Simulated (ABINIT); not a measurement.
A run of ABINIT 10.8.3 (patched build) is set up as follows.

run.abi

```
# Pseudopotentials
pp_dirpath "./"
pseudos "Ba.GGA_PBE-JTH.xml, Fe.GGA_PBE-JTH.xml, O.GGA_PBE-JTH.xml"

# Structure
acell 3*1.0
rprim
     7.5966990210     0.0000000000     0.0000000000
     0.0000000000     7.5966990210     0.0000000000
     0.0000000000     0.0000000000     7.5966990210
ntypat 3
znucl 56 26 8
natom 5
typat 1 2 3 3 3
xred
     0.0000000000     0.0000000000     0.0000000000
     0.5000000000     0.5000000000     0.5000000000
     0.5000000000     0.0000000000     0.5000000000
     0.0000000000     0.5000000000     0.5000000000
     0.5000000000     0.5000000000     0.0000000000

# Plane-wave basis
ecut 26.0
pawecutdg 48.0
pawxcdev 0

# k points
kptopt 1
ngkpt 7 7 7
nshiftk 1
shiftk 0.0 0.0 0.0

# Exchange and correlation
ixc -116133

# Bands and occupations
nband 28
occopt 3
tsmear 0.05 eV

# Spin
nsppol 2
spinat
     0.0000000000     0.0000000000     0.0000000000
     0.0000000000     0.0000000000     5.0000000000
     0.0000000000     0.0000000000     0.0000000000
     0.0000000000     0.0000000000     0.0000000000
     0.0000000000     0.0000000000     0.0000000000

# SCF cycle
nstep 100
tolvrs 1.0e-9

# Output
iomode 3
prtwf 0
prtden 0
prteig 0
prtebands 0
```

Potentials or basis: JTH PAW PBE v2.0.

The run is started by

```sh
$ abinit run.abi > log 2>&1
```

Q: What does it give for the net moment?

A: 3.86 μB per cell.

Q: Predict the band gap on the k mesh.

A: None (metal or under the smearing width).

Q: Predict the pressure.

A: -11.5 GPa.

Caveat: this set's barium file shifts pressures by 1.5 GPa and gaps by 0.1 eV against other sets; the PAW data sets were made with another functional, which shifts forces and pressure a little; a cell with one magnetic atom can't hold antiferromagnetic order, which such compounds often take; semilocal functionals often make such compounds metallic where correlation or magnetic order opens a gap, which also shifts bond lengths. Spin-orbit coupling is left out, which matters for the levels of Ba.

Run time: the PBEsol single point behind this (5 atoms in its input) took 8.1 min on one thread of Intel Xeon Platinum 8259CL (Skylake/Cascade Lake). The host was shared with other jobs, which can slow a run.
